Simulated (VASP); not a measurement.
Wanted: the native input for a VASP 6.6.1 run.

```
Task                   : relaxation of cell and atoms
Functional             : LDA
Potentials or basis    : VASP PAW LDA potentials, release 64 (Li_sv, Ta_pv, O)
Cutoff                 : 600 eV
k mesh                 : 6 × 6 × 6
Occupations            : gaussian, width 0.03 eV
Spin                   : no spin polarisation
Further INCAR settings : ALGO = Normal; EDIFF = 1e-06; IBRION = 2; EDIFFG = -0.01; NSW = 90; ISIF = 3
```

The structure of LiTaO3 lies in POSCAR:

```
LiTaO3
1.0
    2.5770000000      1.4878316437      4.5943333333
   -2.5770000000      1.4878316437      4.5943333333
    0.0000000000     -2.9756632874      4.5943333333
Li Ta O
2 2 6
Direct
    0.2808000000      0.2808000000      0.2808000000
    0.7808000000      0.7808000000      0.7808000000
    0.0009000000      0.0009000000      0.0009000000
    0.5009000000      0.5009000000      0.5009000000
    0.1192700000      0.3637000000      0.7264300000
    0.7264300000      0.1192700000      0.3637000000
    0.3637000000      0.7264300000      0.1192700000
    0.2264300000      0.8637000000      0.6192700000
    0.8637000000      0.6192700000      0.2264300000
    0.6192700000      0.2264300000      0.8637000000
```

One way to write it, as run:

INCAR

```
SYSTEM = LiTaO3
PREC = Accurate
ENCUT = 600
EDIFF = 1E-6
ISMEAR = 0
SIGMA = 0.03
LREAL = .FALSE.
LASPH = .TRUE.
NELM = 80
ALGO = Normal
ISIF = 3
LWAVE = .FALSE.
LCHARG = .FALSE.
GGA = CA
IBRION = 2
NSW = 90
EDIFFG = -0.01
KPAR = 4
```

KPOINTS

```
regular mesh
0
G
  6 6 6
  0 0 0
```

Potentials or basis: VASP PAW LDA potentials, release 64 (Li_sv, Ta_pv, O).

The run is started by

```console
$ cat potpaw_LDA.64/Li_sv/POTCAR potpaw_LDA.64/Ta_pv/POTCAR potpaw_LDA.64/O/POTCAR > POTCAR
$ mpirun -np 4 vasp_std > vasp.out
```

It gave:

```json
{
 "Relaxed volume": "10.16 Å³/atom",
 "Relaxed cell": "a = 5.417 Å, b = 5.417 Å, c = 5.417 Å, α = 55.87°, β = 55.87°, γ = 55.87°",
 "Space group after relaxing (to 0.05 Å)": "R3c (No. 161)",
 "Energy gained by relaxing": "7.2 meV/atom",
 "Ionic steps": "21",
 "Pressure after relaxing": "0.0 GPa",
 "Largest force after relaxing": "0.009 eV/Å",
 "Band gap on the k mesh": "3.75 eV, indirect (least direct gap 3.78 eV)"
}
```

Caveat: the cutoff is under 1.25 times the usual one of these potentials, so pressure, stress and relaxed cells hold a basis-set (Pulay) error; spin-orbit coupling is left out, which moves the levels of the heavy elements.

It took 9 min on 4 MPI ranks on Intel(R) Xeon(R) Platinum 8259CL CPU @ 2.50GHz (Skylake/Cascade Lake), with other jobs on the host, peak memory 0.36 GiB a rank.
